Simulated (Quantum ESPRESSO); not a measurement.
# NiO2 (P6_3/mmc) in Quantum ESPRESSO: equation of state, part 2 of 2

Quantum ESPRESSO 7.5.

**4. Single point, PBE, collinear spin, ferromagnetic start, 12.66 Å³/atom**

Input file pw.in:

```
&CONTROL
  calculation = 'scf'
  prefix = 'pwscf'
  outdir = './tmp'
  pseudo_dir = './pseudo'
  tprnfor = .true.
  tstress = .true.
  disk_io = 'nowf'
/
&SYSTEM
  ibrav = 0
  nat = 6
  ntyp = 2
  ecutwfc = 55
  ecutrho = 440
  nbnd = 43
  occupations = 'smearing'
  smearing = 'fd'
  degauss = 0.00367493
  nspin = 2
  starting_magnetization(1) = 0.0556
  starting_magnetization(2) = 0
/
&ELECTRONS
  conv_thr = 1.2d-09
  electron_maxstep = 120
  mixing_beta = 0.3
/
ATOMIC_SPECIES
Ni    58.6934 ni_pbe_v1.4.uspp.F.UPF
O     15.9990 O.pbe-n-kjpaw_psl.0.1.UPF
CELL_PARAMETERS angstrom
   2.8926065037    0.0000000000    0.0000000000
  -1.4463032519    2.5050707154    0.0000000000
   0.0000000000    0.0000000000   10.4844271272
ATOMIC_POSITIONS crystal
Ni     0.0000000000    0.0000000000    0.5000000000
Ni     0.0000000000    0.0000000000    0.0000000000
O      0.3333333333    0.6666666667    0.5890790000
O      0.3333333333    0.6666666667    0.9109210000
O      0.6666666667    0.3333333333    0.4109210000
O      0.6666666667    0.3333333333    0.0890790000
K_POINTS automatic
10 10 3 0 0 0
```

The run is started by

```
$ OMP_NUM_THREADS=1 mpirun -n 2 pw.x -nk 2 -in pw.in > pw.out
```

Run time: 3.2 min. Hardware: 2 MPI ranks of Intel Xeon Platinum 8375C at 2.90GHz (Ice Lake), shared host; peak memory 0.66 GiB.

It converged, with:

* Free energy: -11605.0285 eV
* Pressure: -7.3 GPa
* Largest force: 0.362 eV/Å
* Band gap on the k mesh: 1.01 eV, indirect (least direct gap 1.32 eV)
* Net moment: 0.00 μB per cell
* Absolute moment: 0.00 μB per cell
* Valence electrons inside the program's atomic spheres: Ni 15.16; O 5.15

Caveat: an odd mesh through Γ misses points on the zone boundary, where band edges often lie.

**5. Single point, PBE, collinear spin, ferromagnetic start, 12.92 Å³/atom**

Edit pw.in of step 4 so:

```diff
@@ -32,5 +32,5 @@
 CELL_PARAMETERS angstrom
-   2.8926065037    0.0000000000    0.0000000000
-  -1.4463032519    2.5050707154    0.0000000000
-   0.0000000000    0.0000000000   10.4844271272
+   2.9121517351    0.0000000000    0.0000000000
+  -1.4560758676    2.5219973823    0.0000000000
+   0.0000000000    0.0000000000   10.5552700000
 ATOMIC_POSITIONS crystal
```

The run is started by

```
$ OMP_NUM_THREADS=1 mpirun -n 2 pw.x -nk 2 -in pw.in > pw.out
```

Run time: 2.9 min. Hardware: 2 MPI ranks of Intel Xeon Platinum 8375C at 2.90GHz (Ice Lake), shared host; peak memory 0.66 GiB.

Results (log left out):

| Item | Value |
| --- | --- |
| Free energy | -11604.9479 eV |
| Pressure | -9.7 GPa |
| Largest force | 0.583 eV/Å |
| Band gap on the k mesh | 0.99 eV, indirect (least direct gap 1.28 eV) |
| Net moment | 0.00 μB per cell |
| Absolute moment | 0.00 μB per cell |
| Valence electrons inside the program's atomic spheres | Ni 15.19; O 5.17 |

Caveat: an odd mesh through Γ misses points on the zone boundary, where band edges often lie.

**6. Single point, PBE, collinear spin, ferromagnetic start, 13.18 Å³/atom**

Edit pw.in of step 5 so:

```diff
@@ -32,5 +32,5 @@
 CELL_PARAMETERS angstrom
-   2.9121517351    0.0000000000    0.0000000000
-  -1.4560758676    2.5219973823    0.0000000000
-   0.0000000000    0.0000000000   10.5552700000
+   2.9314380702    0.0000000000    0.0000000000
+  -1.4657190352    2.5386998385    0.0000000000
+   0.0000000000    0.0000000000   10.6251744875
 ATOMIC_POSITIONS crystal
```

Potentials or basis: SSSP 1.3 efficiency PBE.

The run is started by

```
$ OMP_NUM_THREADS=1 mpirun -n 2 pw.x -nk 2 -in pw.in > pw.out
```

pw.out:

```text
This program is part of the open-source Quantum ESPRESSO suite
     for quantum simulation of materials; please cite
         "P. Giannozzi et al., J. Phys.:Condens. Matter 21 395502 (2009);
         "P. Giannozzi et al., J. Phys.:Condens. Matter 29 465901 (2017);
         "P. Giannozzi et al., J. Chem. Phys. 152 154105 (2020);
     in publications or presentations arising from this work. More details at

     file O.pbe-n-kjpaw_psl.0.1.UPF: wavefunction(s)  2P renormalized
     Message from routine setup:
     using ibrav=0 with symmetry is DISCOURAGED, use correct ibrav instead
[... 6 lines left out ...]
     --------------------
     sticks:   dense  smooth     PW     G-vecs:    dense   smooth      PW
     Sum         931     463    139                83169    29345    4797

     Using Slab Decomposition

     bravais-lattice index     =            0
     lattice parameter (alat)  =       5.5396  a.u.
     unit-cell volume          =     533.6110 (a.u.)^3
     number of atoms/cell      =            6
     number of atomic types    =            2
     number of electrons       =        60.00
     number of Kohn-Sham states=           43
     kinetic-energy cutoff     =      55.0000  Ry
     charge density cutoff     =     440.0000  Ry
     scf convergence threshold =      1.2E-09
     mixing beta               =       0.3000
     number of iterations used =            8  plain     mixing
     Exchange-correlation= SLA  PW   PBX  PBC
                           (   1   4   3   4   0   0   0)

     celldm(1)=   5.539615  celldm(2)=   0.000000  celldm(3)=   0.000000
[... 546 lines left out ...]

          k = 0.0000 0.0000 0.0000 (  3731 PWs)   bands (ev):

   -99.9739 -99.9739 -60.4202 -60.4202 -60.4202 -60.4202 -60.1026 -60.1026
   -14.7525 -14.7293 -12.7663 -12.7255  -0.8634  -0.8634  -0.8599  -0.8599
    -0.7932  -0.5407   2.1788   2.1788   2.1793   2.1793   2.6469   3.0106
     3.0106   3.0246   3.0246   3.1953   3.7386   3.8678   5.9962   5.9962
     6.0081   6.0081  10.6912  12.3785  12.5615  14.4208  16.1964  16.2854
    22.3593  22.3593  22.5004
[... 237 lines left out ...]
   -99.9715 -99.9715 -60.4417 -60.4417 -60.4365 -60.4365 -60.0984 -60.0984
   -13.1745 -13.1649 -13.0310 -13.0211  -0.9726  -0.9541  -0.8412  -0.8184
    -0.3482  -0.3307   0.9015   0.9357   1.0447   1.0941   1.7533   1.7897
     2.4494   2.4517   3.1209   3.1563   3.3981   3.4340   5.3023   5.3069
     5.3661   5.3713  16.6002  16.6307  17.2064  17.3061  17.8801  18.0546
    18.6546  18.8945  19.6745

     the Fermi energy is     4.4417 ev

!    total energy              =    -852.94040334 Ry
     estimated scf accuracy    <          3.0E-10 Ry
     smearing contrib. (-TS)   =      -0.00000082 Ry
     internal energy E=F+TS    =    -852.94040251 Ry

     The total energy is F=E-TS. E is the sum of the following terms:
     one-electron contribution =    -852.75201380 Ry
     hartree contribution      =     445.70355163 Ry
     xc contribution           =     -99.89111918 Ry
     ewald contribution        =    -307.86204811 Ry
     one-center paw contrib.   =     -38.13877306 Ry

     total magnetization       =    -0.00 Bohr mag/cell
     absolute magnetization    =     0.00 Bohr mag/cell

     convergence has been achieved in  18 iterations

     Forces acting on atoms (cartesian axes, Ry/au):

     atom    1 type  1   force =     0.00000000    0.00000000   -0.00000000
     atom    2 type  1   force =     0.00000000    0.00000000    0.00000000
     atom    3 type  2   force =     0.00000000   -0.00000000   -0.03052625
     atom    4 type  2   force =     0.00000000    0.00000000    0.03052625
     atom    5 type  2   force =    -0.00000000    0.00000000    0.03052625
     atom    6 type  2   force =    -0.00000000   -0.00000000   -0.03052625

     Total force =     0.061052     Total SCF correction =     0.000010

     Computing stress (Cartesian axis) and pressure

          total   stress  (Ry/bohr**3)                   (kbar)     P=     -118.78
  -0.00100630  -0.00000000   0.00000000         -148.03       -0.00        0.00
  -0.00000000  -0.00100630  -0.00000000           -0.00     -148.03       -0.00
   0.00000000   0.00000000  -0.00040979            0.00        0.00      -60.28

=------------------------------------------------------------------------------=
   JOB DONE.
=------------------------------------------------------------------------------=
```

It took 3.8 min on 2 MPI ranks of Intel Xeon Platinum 8375C at 2.90GHz (Ice Lake), shared host; peak memory 0.68 GiB.

What came out:

```
Free energy                                           : -11604.8454 eV
Pressure                                              : -11.9 GPa
Largest force                                         : 0.785 eV/Å
Band gap on the k mesh                                : 0.97 eV, indirect (least direct gap 1.25 eV)
Net moment                                            : 0.00 μB per cell
Absolute moment                                       : 0.00 μB per cell
Valence electrons inside the program's atomic spheres : Ni 15.22; O 5.19
```

Caveat: an odd mesh through Γ misses points on the zone boundary, where band edges often lie.

**7. Single point, PBE, collinear spin, ferromagnetic start, 13.44 Å³/atom**

Edit pw.in of step 6 so:

```diff
@@ -32,5 +32,5 @@
 CELL_PARAMETERS angstrom
-   2.9314380702    0.0000000000    0.0000000000
-  -1.4657190352    2.5386998385    0.0000000000
-   0.0000000000    0.0000000000   10.6251744875
+   2.9504739158    0.0000000000    0.0000000000
+  -1.4752369579    2.5551853643    0.0000000000
+   0.0000000000    0.0000000000   10.6941710604
 ATOMIC_POSITIONS crystal
```

The run is started by

```
$ OMP_NUM_THREADS=1 mpirun -n 2 pw.x -nk 2 -in pw.in > pw.out
```

Wall time 3.2 min (2 MPI ranks of Intel Xeon Platinum 8375C at 2.90GHz (Ice Lake), shared host); peak memory 0.68 GiB.

Results (log left out):

```yaml
Free_energy: -11604.7229 eV
Pressure: -13.8 GPa
Largest_force: 0.970 eV/Å
Band_gap_on_the_k_mesh: 0.95 eV, indirect (least direct gap 1.22 eV)
Net_moment: 0.00 μB per cell
Absolute_moment: 0.00 μB per cell
Valence_electrons_inside_the_program's_atomic_spheres: Ni 15.25; O 5.20
```

Caveat: an odd mesh through Γ misses points on the zone boundary, where band edges often lie.

**8. Single point, PBE, collinear spin, ferromagnetic start, 13.70 Å³/atom**

Edit pw.in of step 7 so:

```diff
@@ -32,5 +32,5 @@
 CELL_PARAMETERS angstrom
-   2.9504739158    0.0000000000    0.0000000000
-  -1.4752369579    2.5551853643    0.0000000000
-   0.0000000000    0.0000000000   10.6941710604
+   2.9692672499    0.0000000000    0.0000000000
+  -1.4846336250    2.5714608691    0.0000000000
+   0.0000000000    0.0000000000   10.7622886361
 ATOMIC_POSITIONS crystal
```

The run is started by

```
$ OMP_NUM_THREADS=1 mpirun -n 2 pw.x -nk 2 -in pw.in > pw.out
```

Run time: 4.2 min. Hardware: 2 MPI ranks of Intel Xeon Platinum 8375C at 2.90GHz (Ice Lake), shared host; peak memory 0.7 GiB.

It converged, with:

```yaml
Free_energy: -11604.5830 eV
Pressure: -15.4 GPa
Largest_force: 1.140 eV/Å
Band_gap_on_the_k_mesh: 0.93 eV, indirect (least direct gap 1.19 eV)
Net_moment: 0.00 μB per cell
Absolute_moment: 0.00 μB per cell
Valence_electrons_inside_the_program's_atomic_spheres: Ni 15.28; O 5.22
```

Caveat: an odd mesh through Γ misses points on the zone boundary, where band edges often lie; forces of over 1 eV/Å show positions far from the minimum, so gaps and moduli don't describe the material at rest.

**9. Equation of state, PBE, collinear spin, ferromagnetic start**

Potentials or basis: SSSP 1.3 efficiency PBE.

No new run: the results of the series are fitted here.

What came out:

| Quantity | Value |
| --- | --- |
| Equilibrium volume | 12.06 Å³/atom (rough: see the caveat) |
| Bulk modulus at fixed shape and positions | 162 GPa (rough) |

Energy against volume, from the lowest point:
| volume (Å³/atom) | energy (meV/atom) |
| --- | --- |
| 12.145 | 0.00 |
| 12.404 | 4.41 |
| 12.662 | 13.59 |
| 12.920 | 27.02 |
| 13.179 | 44.11 |
| 13.437 | 64.53 |
| 13.696 | 87.85 |

Caveat: the minimum lies near or beyond the end of the volumes run; the cell was scaled at fixed shape and fractional positions, which overstates the stiffness of a crystal with free parameters, most of all of layers and chains.
